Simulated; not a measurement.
# Relativity in LiPd

```xyz
2
Lattice="2.7670 0.0000 0.0000 -1.3835 2.3963 0.0000 0.0000 0.0000 4.1490" Properties=species:S:1:pos:R:3 pbc="T T T"
Li    1.3835    0.7988    0.0000
Pd    0.0000    0.0000    2.0745
```

Atom numbers follow the list: Li1, Pd2.

The cell is COD entry 1540314, as deposited and not checked against the literature; nothing was relaxed.

Spin polarisation is left out, and whether a magnetic state lies lower isn't shown here.

One fixed cell is solved with PBE by all-electron LAPW under different relativistic treatments. Pressure is positive in compression.

Settings: a Γ-centred 14×14×8 k mesh, Fermi–Dirac smearing of 0.05 eV, basis error target 1 meV/atom, no spin polarisation.

```json
{"setting": "scalar-relativistic", "P (GPa)": "2.32"}
{"setting": "non-relativistic", "P (GPa)": "?"}
{"setting": "with spin–orbit coupling", "P (GPa)": "2.29"}
{"setting": "scalar-relativistic, point nuclei", "P (GPa)": "2.32"}
```

(1) Fill in "P (GPa)" for the row "non-relativistic".

Answers

(1) 7.02.

Cost: 4 timed runs behind this (inputs of 2 atoms) needed 35 s to 4.7 min of wall time each, on one thread (processor not recorded). The program was a development build.
